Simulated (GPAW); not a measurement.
# TlI (Pm-3m) in GPAW: further runs

Runs on TlI. Level: PBE+D3(BJ). Tasks: phonons.

Program: GPAW 26.7.0. These are calculated values, not measurements. Logs are shortened: lines on timing, memory, paths and dates and some standing lists are left out, and cuts for length are marked. The log counts tension as positive stress, the text compression.

**1. The structure**

Symmetry: Pm-3m, No. 221, cubic system. The conventional cell has a = 4.198 Å, b = 4.198 Å, c = 4.198 Å, α = 90.00°, β = 90.00°, γ = 90.00°. Tl (site symmetry m-3m) is surrounded by 8 I at 3.64 Å. Around I (site symmetry m-3m) lie 8 Tl at 3.64 Å.

**2. Phonons, PBE+D3(BJ)**

Contents of run.py:

```python
import json
import numpy as np
from ase import Atoms
from ase.calculators.mixing import SumCalculator
from ase.constraints import FixSymmetry
from ase.io import write
from ase.optimize import BFGS
from dftd3.ase import DFTD3
from phonopy import Phonopy
from phonopy.structure.atoms import PhonopyAtoms
from gpaw import GPAW

atoms = Atoms(['Tl', 'I'],
              cell=[[4.198, 0.0, 0.0],
                    [0.0, 4.198, 0.0],
                    [0.0, 0.0, 4.198]],
              scaled_positions=[[0.0, 0.0, 0.0],
                                [0.5, 0.5, 0.5]],
              pbc=True)

calc = GPAW(mode='lcao',
            h=0.16,
            basis='dzp',
            xc='PBE',
            kpts={'size': (6, 6, 6), 'gamma': True},
            occupations={'name': 'fermi-dirac', 'width': 0.05},
            convergence={'density': 1e-06},
            maxiter=150,
            txt='gpaw.txt')
atoms.calc = SumCalculator([calc, DFTD3(method='pbe', damping='d3bj')])
atoms.set_constraint(FixSymmetry(atoms))
BFGS(atoms, trajectory='relax.traj', logfile='-').run(fmax=0.005, steps=40)
atoms.set_constraint()
energy = atoms.get_potential_energy()
forces = atoms.get_forces()
calc.write('gs.gpw')
write('result.traj', atoms)
print('Cell:', atoms.cell.cellpar().round(4))
print(atoms.get_scaled_positions().round(5))

def force_constants(scale):
    unit = PhonopyAtoms(symbols=atoms.get_chemical_symbols(), cell=atoms.cell[:] * scale**(1 / 3),
                        scaled_positions=atoms.get_scaled_positions())
    ph = Phonopy(unit, supercell_matrix=np.diag([1, 1, 1]), primitive_matrix=np.eye(3), symprec=1e-4)
    ph.generate_displacements(distance=0.03)
    forces = []
    for i, sc in enumerate(ph.supercells_with_displacements):
        a = Atoms(sc.symbols, cell=sc.cell, scaled_positions=sc.scaled_positions, pbc=True)
        c = GPAW(mode='lcao',
                 h=0.16,
                 basis='dzp',
                 xc='PBE',
                 kpts={'size': (6, 6, 6), 'gamma': True},
                 occupations={'name': 'fermi-dirac', 'width': 0.05},
                 convergence={'density': 1e-06},
                 maxiter=150,
                 txt=f'disp-{scale:.3f}-{i:02d}.txt')
        a.calc = SumCalculator([c, DFTD3(method='pbe', damping='d3bj')])
        f = a.get_forces()
        forces.append(f - f.mean(axis=0))
        print(f'displacement {i}: drift', f.mean(axis=0).round(5), flush=True)
    ph.forces = forces
    ph.produce_force_constants()
    ph.symmetrize_force_constants()
    return ph

qpoints = [[0.0, 0.0, 0.0]]
results = {}
for scale in [1.0]:
    ph = force_constants(scale)
    ph.run_qpoints(qpoints)
    nu = ph.qpoints.frequencies * 33.35641  # THz to cm^-1
    results[f'{scale:.3f}'] = nu.tolist()
    for qp, f in zip(qpoints, nu):
        print(scale, np.round(qp, 4), f.round(2))
json.dump(results, open('phonons.json', 'w'))
```

Potentials or basis: GPAW PAW data sets (gpaw-data 1.2.1), lcao:dzp.

The run is started by

```bash
$ OMP_NUM_THREADS=1 python run.py
```

gpaw.txt:

```text
__  _  _
 | _ |_)|_||  |
 |__||  | ||/\| - 26.7.0

Input parameters:
  mode=LCAO(),
  basis={'default': 'dzp'},
  convergence={'density': 1e-06},
  h=0.16,
  kpts=MonkhorstPack(size=(6, 6, 6), gamma=True),
  maxiter=150,
  occupations=Occupations(name='fermi-dirac', width=0.05),
  xc=XC(name='PBE')
    .---------.
   /|         |
  / |         |
 *  |         |
 |  |   I     |
 |  .---------.
 | /         /
 |/         /
 Tl--------*

Atoms  # Å, Bohr magnetons
|   | symbol |        x |        y |        z |    initial magnetic moments |
|---|--------|----------|----------|----------|-----------------------------|
| 0 |     Tl | 0.000000 | 0.000000 | 0.000000 | ( 0.0000,  0.0000,  0.0000) |
| 1 |      I | 2.099000 | 2.099000 | 2.099000 | ( 0.0000,  0.0000,  0.0000) |

Unit cell  # Å
| periodic |        x |        y |        z |  lengths |    angles |
|----------|----------|----------|----------|----------|-----------|
|      yes | 4.198000 | 0.000000 | 0.000000 | 4.198000 | 90.000000 |
|      yes | 0.000000 | 4.198000 | 0.000000 | 4.198000 | 90.000000 |
|      yes | 0.000000 | 0.000000 | 4.198000 | 4.198000 | 90.000000 |

Number of symmetries: 48
Symmetry operations  # r_c * U_cc + t_c -> r_c
|    | kind |            matrix            |
|----|------|------------------------------|
|  0 |  E   |  1, 0, 0,  0, 1, 0,  0, 0, 1 |
|  1 |  σ   |  1, 0, 0,  0, 1, 0,  0, 0,-1 |
|  2 |  σ   |  1, 0, 0,  0, 0, 1,  0, 1, 0 |
|  3 |  C4  |  1, 0, 0,  0, 0, 1,  0,-1, 0 |
|  4 |  C4  |  1, 0, 0,  0, 0,-1,  0, 1, 0 |
|  5 |  σ   |  1, 0, 0,  0, 0,-1,  0,-1, 0 |
|  6 |  σ   |  1, 0, 0,  0,-1, 0,  0, 0, 1 |
|  7 |  C2  |  1, 0, 0,  0,-1, 0,  0, 0,-1 |
|  8 |  σ   |  0, 1, 0,  1, 0, 0,  0, 0, 1 |
|  9 |  C2  |  0, 1, 0,  1, 0, 0,  0, 0,-1 |
| 10 |  C3  |  0, 1, 0,  0, 0, 1,  1, 0, 0 |
| 11 |  S6  |  0, 1, 0,  0, 0, 1, -1, 0, 0 |
| 12 |  S6  |  0, 1, 0,  0, 0,-1,  1, 0, 0 |
| 13 |  C3  |  0, 1, 0,  0, 0,-1, -1, 0, 0 |
| 14 |  C4  |  0, 1, 0, -1, 0, 0,  0, 0, 1 |
| 15 |  S4  |  0, 1, 0, -1, 0, 0,  0, 0,-1 |
| 16 |  C3  |  0, 0, 1,  1, 0, 0,  0, 1, 0 |
[... 17 lines left out ...]
| 34 |  S6  |  0,-1, 0,  0, 0, 1,  1, 0, 0 |
| 35 |  C3  |  0,-1, 0,  0, 0, 1, -1, 0, 0 |
| 36 |  C3  |  0,-1, 0,  0, 0,-1,  1, 0, 0 |
| 37 |  S6  |  0,-1, 0,  0, 0,-1, -1, 0, 0 |
| 38 |  σ   |  0,-1, 0, -1, 0, 0,  0, 0, 1 |
| 39 |  C2  |  0,-1, 0, -1, 0, 0,  0, 0,-1 |
| 40 |  σ   | -1, 0, 0,  0, 1, 0,  0, 0, 1 |
| 41 |  C2  | -1, 0, 0,  0, 1, 0,  0, 0,-1 |
| 42 |  C2  | -1, 0, 0,  0, 0, 1,  0, 1, 0 |
| 43 |  S4  | -1, 0, 0,  0, 0, 1,  0,-1, 0 |
| 44 |  S4  | -1, 0, 0,  0, 0,-1,  0, 1, 0 |
| 45 |  C2  | -1, 0, 0,  0, 0,-1,  0,-1, 0 |
| 46 |  C2  | -1, 0, 0,  0,-1, 0,  0, 0, 1 |
| 47 |  i   | -1, 0, 0,  0,-1, 0,  0, 0,-1 |

BZ-sampling:
  Number of BZ points: 216
  Number of IBZ points: 20

  Monkhorst-Pack size: [6, 6, 6]
  Monkhorst-Pack shift: [0.08333333333333333, 0.08333333333333333, 0.08333333333333333]

K-points  # in reciprocal-cell coordinates
|     |                                coordinates |     weight |
|-----|--------------------------------------------|------------|
|   0 | (  0.00000000,   0.00000000,   0.00000000) | 0.00462963 |
|   1 | (  0.16666667,   0.00000000,   0.00000000) | 0.02777778 |
|   2 | (  0.16666667,   0.16666667,   0.00000000) | 0.05555556 |
|   3 | (  0.16666667,   0.16666667,   0.16666667) | 0.03703704 |
|   4 | (  0.33333333,   0.00000000,   0.00000000) | 0.02777778 |
|   5 | (  0.33333333,   0.16666667,   0.00000000) | 0.11111111 |
|   6 | (  0.33333333,   0.16666667,   0.16666667) | 0.11111111 |
|   7 | (  0.33333333,   0.33333333,   0.00000000) | 0.05555556 |
|   8 | (  0.33333333,   0.33333333,   0.16666667) | 0.11111111 |
|   9 | (  0.33333333,   0.33333333,   0.33333333) | 0.03703704 |
| ... |                                            |            |
|  19 | (  0.50000000,   0.50000000,   0.50000000) | 0.00462963 |

basis functions: 36
Spin-components: 1 (collinear spins)
Bands:           13
Projectors:      11
Spin-degeneracy: 2
Datatype:        <class 'complex'>

Parallelization:
  kpt:    1
  domain: 1
  band:   1

Density:
  Valence electrons: 20.0
  Components: 1
  Grid points: [28 28 28]
  Charge: 0.0  # |e|

Potential:
  Grid points: [28 28 28]

species:
  Tl:
    name:    Thallium
    Z:       81.0
    valence: 13
    core:    68
    charge:  0.0  # [|e|]
    compensation charges:
      type: gauss
      rc: 0.38  # [Å]
      lmax: 2
    cutoffs:
      filter: 2.11  # [Å]
      core: 2.55  # [Å]
    projectors
    | kind |    occ | energy [eV] | rcut [Å] |
    |------|--------|-------------|----------|
    |   6s |  2.000 |      -9.493 |    1.212 |
    |   6p |  1.000 |      -2.379 |    1.270 |
    |   5d | 10.000 |     -15.517 |    1.191 |
    |    s |        |      17.718 |    1.212 |
    |    p |        |      24.832 |    1.270 |
    |    d |        |      11.695 |    1.191 |

    LCAO basis set for Tl:
      Name: dzp
      File: <dir>
      Number of radial functions: 7
      Number of spherical harmonics: 23
        l=0, rc=7.3438 Bohr: 6s-sz confined orbital
        l=1, rc=11.0312 Bohr: 6p-sz confined orbital
        l=2, rc=4.8750 Bohr: 5d-sz confined orbital
        l=0, rc=4.2500 Bohr: 6s-dz split-valence wave
        l=1, rc=6.6250 Bohr: 6p-dz split-valence wave
[... 141 lines left out ...]
| 47 |  i   | -1, 0, 0,  0,-1, 0,  0, 0,-1 |

BZ-sampling:
  Number of BZ points: 216
  Number of IBZ points: 20

  Monkhorst-Pack size: [6, 6, 6]
  Monkhorst-Pack shift: [0.08333333333333333, 0.08333333333333333, 0.08333333333333333]

K-points  # in reciprocal-cell coordinates
|     |                                coordinates |     weight |
|-----|--------------------------------------------|------------|
|   0 | (  0.00000000,   0.00000000,   0.00000000) | 0.00462963 |
|   1 | (  0.16666667,   0.00000000,   0.00000000) | 0.02777778 |
|   2 | (  0.16666667,   0.16666667,   0.00000000) | 0.05555556 |
|   3 | (  0.16666667,   0.16666667,   0.16666667) | 0.03703704 |
|   4 | (  0.33333333,   0.00000000,   0.00000000) | 0.02777778 |
|   5 | (  0.33333333,   0.16666667,   0.00000000) | 0.11111111 |
|   6 | (  0.33333333,   0.16666667,   0.16666667) | 0.11111111 |
|   7 | (  0.33333333,   0.33333333,   0.00000000) | 0.05555556 |
|   8 | (  0.33333333,   0.33333333,   0.16666667) | 0.11111111 |
|   9 | (  0.33333333,   0.33333333,   0.33333333) | 0.03703704 |
| ... |                                            |            |
|  19 | (  0.50000000,   0.50000000,   0.50000000) | 0.00462963 |

basis functions: 36
Spin-components: 1 (collinear spins)
Bands:           13
Projectors:      11
Spin-degeneracy: 2
Datatype:        <class 'complex'>

Parallelization:
  kpt:    1
  domain: 1
  band:   1

Density:
  Valence electrons: 20.0
  Components: 1
  Grid points: [28 28 28]
  Charge: 0.0  # |e|

Potential:
  Grid points: [28 28 28]

species:
  Tl:
    name:    Thallium
    Z:       81.0
    valence: 13
    core:    68
    charge:  0.0  # [|e|]
    compensation charges:
      type: gauss
      rc: 0.38  # [Å]
      lmax: 2
    cutoffs:
      filter: 2.11  # [Å]
      core: 2.55  # [Å]
    projectors
    | kind |    occ | energy [eV] | rcut [Å] |
    |------|--------|-------------|----------|
    |   6s |  2.000 |      -9.493 |    1.212 |
    |   6p |  1.000 |      -2.379 |    1.270 |
    |   5d | 10.000 |     -15.517 |    1.191 |
    |    s |        |      17.718 |    1.212 |
    |    p |        |      24.832 |    1.270 |
    |    d |        |      11.695 |    1.191 |

    LCAO basis set for Tl:
      Name: dzp
      File: <dir>
      Number of radial functions: 7
      Number of spherical harmonics: 23
        l=0, rc=7.3438 Bohr: 6s-sz confined orbital
        l=1, rc=11.0312 Bohr: 6p-sz confined orbital
        l=2, rc=4.8750 Bohr: 5d-sz confined orbital
        l=0, rc=4.2500 Bohr: 6s-dz split-valence wave
        l=1, rc=6.6250 Bohr: 6p-dz split-valence wave
        l=2, rc=2.9531 Bohr: 5d-dz split-valence wave
        l=2, rc=11.0312 Bohr: d-type Gaussian polarization
      Number of RI-basis functions 0

  I:
    name:    Iodine
    Z:       53.0
    valence: 7
    core:    46
    charge:  0.0  # [|e|]
    compensation charges:
      type: gauss
      rc: 0.37  # [Å]
      lmax: 2
    cutoffs:
      filter: 2.06  # [Å]
      core: 2.90  # [Å]
    projectors
    | kind |    occ | energy [eV] | rcut [Å] |
    |------|--------|-------------|----------|
    |   5s |  2.000 |     -17.382 |    1.164 |
    |   5p |  5.000 |      -7.088 |    1.164 |
    |    s |        |       9.829 |    1.164 |
    |    p |        |      20.123 |    1.164 |
    |    d |        |       0.000 |    1.164 |

    LCAO basis set for I:
      Name: dzp
      File: <dir>
      Number of radial functions: 5
      Number of spherical harmonics: 13
        l=0, rc=5.8750 Bohr: 5s-sz confined orbital
        l=1, rc=7.5156 Bohr: 5p-sz confined orbital
        l=0, rc=3.3125 Bohr: 5s-dz split-valence wave
        l=1, rc=4.3750 Bohr: 5p-dz split-valence wave
        l=2, rc=7.5156 Bohr: d-type Gaussian polarization
      Number of RI-basis functions 0

Reference energy: -743585.775938  # eV

eigensolver:
  <gpaw.new.lcao.eigensolver.LCAOEigensolver object>
density mixing:
  MSR1-Mixer
  Pratt-step length: 0.05
  Maximum mixing coefficient: 0.75
  Old densities: 10
  SVD Regularization: 0.005
  Good broyden scale: 1.0
  Trust region scale: 1.0
  Backstep threshold: 4.0
  History deletion threshold: 6.0
  Fourier metric: weight=20.0, sigma=0.015

occupation numbers:
  Fermi-Dirac:
    width: 0.0500  # eV

FastPoissonSolver using
    Stencil: 6*3+1=19 point O(h^6) finite-difference Laplacian
    FFT axes: [np.int64(0), np.int64(1), np.int64(2)]
    FST axes: []

xc functional:
  name: PBE with 2 nearest neighbor stencil
interpolation: tri-quintic # 5. degree polynomial

convergence criteria:
- Maximum integral of absolute [dens]ity change: 1e-06 electrons / valence electron
- Maximum [total energy] change in last 3 cyles: 0.0005 eV / valence electron
- Maximum integral of absolute [eigenst]ate change: 4e-08 eV^2 / valence electron
maximum number of iterations: 150

SCF iterations
|iter     | |      energy | eigst |  dens |
|---------|-|-------------|-------|-------|
|iter:   1| |   -4.898160 |      c|       |
|iter:   2| |   -4.870491 |      c| -1.49 |
|iter:   3| |   -4.749875 |      c| -1.52 |
|iter:   4| |   -4.746403 |      c| -1.95 |
|iter:   5| |   -4.745918c|      c| -2.43 |
|iter:   6| |   -4.745913c|      c| -3.56 |
|iter:   7| |   -4.745913c|      c| -4.25 |
|iter:   8| |   -4.745913c|      c| -5.01 |
|iter:   9| |   -4.745913c|      c| -6.19c|

Converged in 9 steps
Energy contributions relative to reference atoms: (reference = -743585.775938)

Energy contributions:
  Kinetic:          20.147759
  Coulomb:         -19.610674
  Zero:              0.043645
  External:          0.000000
  Xc:               -5.326643
  Entropy:          -0.000000
  Spinorbit:         0.000000
  ----------------------------
  Free energy:      -4.745913
  Extrapolated:     -4.745913

dipole moment: (-17.370041, -17.370041, -17.370041)  # |e|*Ang

Fermi level: 4.505
Eigenvalues  # (at kpt = [0.000, 0.000, 0.000])
| band index |      eig [eV] | occ [0-2] |
|------------|---------------|-----------|
|          0 |        -8.095 |     2.000 |
|        ... |               |           |
|          2 |        -6.651 |     2.000 |
|          3 |        -6.550 |     2.000 |
|          4 |        -6.550 |     2.000 |
|          5 |        -6.550 |     2.000 |
|          6 |        -0.795 |     2.000 |
|          7 |         2.653 |     2.000 |
|          8 |         2.653 |     2.000 |
|          9 |         2.653 |     2.000 |
|         10 |        10.184 |     0.000 |
|         11 |        10.184 |     0.000 |
|         12 |        10.184 |     0.000 |

Gap: 1.639 eV
Transition (v -> c):
  (s=0, k=3, n=9, [0.17, 0.17, 0.17]) -> (s=0, k=19, n=10, [0.50, 0.50, 0.50])
Direct/indirect transitions are different
Direct gap: 1.978 eV
Transition at: (s=0, k=10, n=9, [0.50, 0.00, 0.00])

Forces  # eV/Ang
|        x |        y |       z |
|----------|----------|---------|
|  0.00000 |  0.00000 | 0.00000 |  # Tl   0
| -0.00000 | -0.00000 | 0.00000 |  # I    1

# Writing to gs.gpw (mode='')
```

It took 5.7 min on 1 thread of Arm Neoverse V2, shared host; peak memory 0.43 GiB.

What came out:

```yaml
Free_energy: -5.3630 eV
Band_gap_on_the_k_mesh: 1.64 eV, indirect (least direct gap 1.98 eV)
Highest_phonon_frequency_at_Γ_LO-TO_splitting_left_out: 43 cm⁻¹
Dispersion_energy_per_atom: -0.309 eV
```

Final structure:
```
CELL_PARAMETERS angstrom
4.19800 0.00000 0.00000
0.00000 4.19800 0.00000
0.00000 0.00000 4.19800
ATOMIC_POSITIONS crystal
Tl 0.00000 0.00000 0.00000
I 0.50000 0.50000 0.50000
```

Levels at points of the mesh, in eV from the valence-band top:
```tsv
k point	band 7	band 8	band 9	band 10	band 11	band 12	band 13
(0.00, 0.00, 0.00)	-4.45	-1.00	-1.00	-1.00	6.53	6.53	6.53
(0.50, 0.00, 0.00)	-5.60	-0.40	-0.40	-0.06	1.92	4.96	4.96
(0.50, 0.50, 0.00)	-4.14	-2.84	-2.84	-0.25	4.83	4.83	6.08
(0.50, 0.50, 0.50)	-3.40	-1.80	-1.80	-1.80	1.64	1.64	1.64
```

Phonon frequencies in cm⁻¹ (negative: imaginary):
| q point | frequencies |
| --- | --- |
| (0.000, 0.000, 0.000) | 0 0 0 43 43 43 |

Caveat: the LO-TO splitting is left out; spin-orbit coupling is left out, which as a rule narrows the gap of such compounds by several tenths of an eV; the basis of atomic orbitals isn't converged, which shifts pressures, moduli and gaps. A k mesh can miss the band edges.

(Part 1 of 2 ends here.)
